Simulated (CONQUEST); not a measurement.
ZnPt under changes of volume

One of the cells (14.395 Å³/atom); the others are scaled copies at fixed shape and fractional positions:

```
CELL_PARAMETERS angstrom
2.86400 0.00000 0.00000
0.00000 2.86400 0.00000
0.00000 0.00000 3.51000
ATOMIC_POSITIONS crystal
Pt 0.00000 0.00000 0.00000
Zn 0.50000 0.50000 0.50000
```

| Item | Value |
| --- | --- |
| Program | CONQUEST 1.3 |
| Functional | PBE |
| Potentials or basis | PseudoDojo NC PBE, DZP, grid of 32 × 32 × 36 points |
| k mesh | 9 × 9 × 8 |
| Occupations | fermi-dirac, width 0.05 eV |
| Spin | no spin polarisation |

| volume (Å³/atom) | energy over the lowest point (meV/atom) | pressure (GPa) |
| --- | --- | --- |
| 13.532 | 66.11 | 18.9 |
| 13.820 | 37.02 | 13.8 |
| 14.107 | 16.66 | 9.1 |
| 14.395 | ? | ? |
| 14.683 | 0.00 | 1.1 |
| 14.971 | 1.34 | -2.2 |
| 15.259 | 8.13 | -5.0 |

Task: What does the run at 14.395 Å³/atom give?

Result: Energy over the lowest point 4.75 meV/atom; pressure 4.4 GPa.

Worked out: A Birch-Murnaghan fit of order 3 (a polynomial in V^(-2/3)) to the other rows has its minimum at 14.76 Å³/atom with B0 = V·E''(V) = 172 GPa and B' = 5.8 at fixed shape and positions, which overstates the stiffness. It gives 4.83 meV/atom at 14.395 Å³/atom, against the run's 4.75, and -dE/dV = 4.6 GPa, against 4.4.

Energies are extrapolated to zero smearing.

Caveats: the basis of atomic orbitals isn't converged, which shifts pressures, moduli and gaps.

Time and hardware: 7 timed runs behind this (PBE equation of state) took 72 to 83 s of wall time each (median 74 s), on one thread of Intel Xeon Platinum 8488C (Sapphire Rapids). Launch command: `Conquest`. The hosts were shared with other jobs.
